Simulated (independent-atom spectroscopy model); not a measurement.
## Ni₃N: X-ray fluorescence

Material: Ni₃N, density 8.218 g/cm³ (from a DFT-relaxed cell). Calculated with the Sherman equation for a thick sample under monochromatic light: primary fluorescence only, ideal detector. Only a fixed set of main lines is modelled (Kα, Kβ; from Sc Lℓ, Lη, Lα, Lβ1-4,6,15, Lγ1-3; from Gd Mα and Mβ, which are rough), and Siegbahn partners within 80 eV are merged at their weighted mean. Lines under 1 keV or 0.3 % are left out.

Conditions: 15 keV photons, incidence 45°, take-off 45° from the surface.

| energy (keV) | assignment | relative intensity | depth (μm) |
| --- | --- | --- | --- |
| 7.472 | Ni Kα1,2 | 100.0 | 7.1 |
| 8.265 | Ni Kβ1,3 | 15.3 | 8.0 |

The depth is the 1/e sampling depth of each line in this geometry.

No peak is listed for N: its lines are not excited, lie outside the range or fall under the cut.
